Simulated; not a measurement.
BaGaSnH, DFT, LDA, PAW with the program's default frozen-core files, scalar-relativistic, run on 1 thread of Arm Neoverse V1 on a shared host.

The cell comes from COD entry 4124025, which wasn't checked; take it as a given geometry. The listed cell was then made from it by scaling, straining or moving an atom.

Command: `dft run input.yaml --threads 1 --pin off --max-ram 4096MiB --backend cpu --events-out ev --progress --plain --runs-dir out`

```yaml
crystal:
  lattice:
    - [4.6832284245, 0.0, 0.0]
    - [-2.3416142123, 4.0557947873, 0.0]
    - [0.0, 0.0, 5.4257]
  atoms:
    - { symbol: Ba, position: [0.3333333333, 0.6666666667, 0.0] }
    - { symbol: Ga, position: [0.0, 0.0, 0.5877] }
    - { symbol: Sn, position: [0.6666666667, 0.3333333333, 0.4594] }
    - { symbol: H, position: [0.0, 0.0, 0.9092] }
kpoints:
  mp_grid: { grid: [6, 6, 5] }
scf:
  occupations: { method: fermi_dirac, width: 0.02 }
hamiltonian:
  xc: lda
  pseudopotentials: { kind: paw }
output:
  forces: true
  stress: true
  eigenvalues: true
  efg: { contact_densities: true }
  write_density: true
  write_potential: true
  elf: true
  volumetric_format: npy
```

(1) How large is the problem that the program sets up?

(2) Estimate the wall time and the peak memory.

(3) And the same cell and mesh by all-electron PAW (datasets made for this crystal), asked for forces, stress, eigenvalues, efg, on the same hardware?

Answers

(1) 27 irreducible k-points, 1993 plane waves at Γ, 23 bands.

(2) 15 s of wall time for 7 SCF iterations, with a peak of 0.45 GiB. Times on shared machines scatter by tens of per cent.

(3) 38 s, peak memory 0.84 GiB.
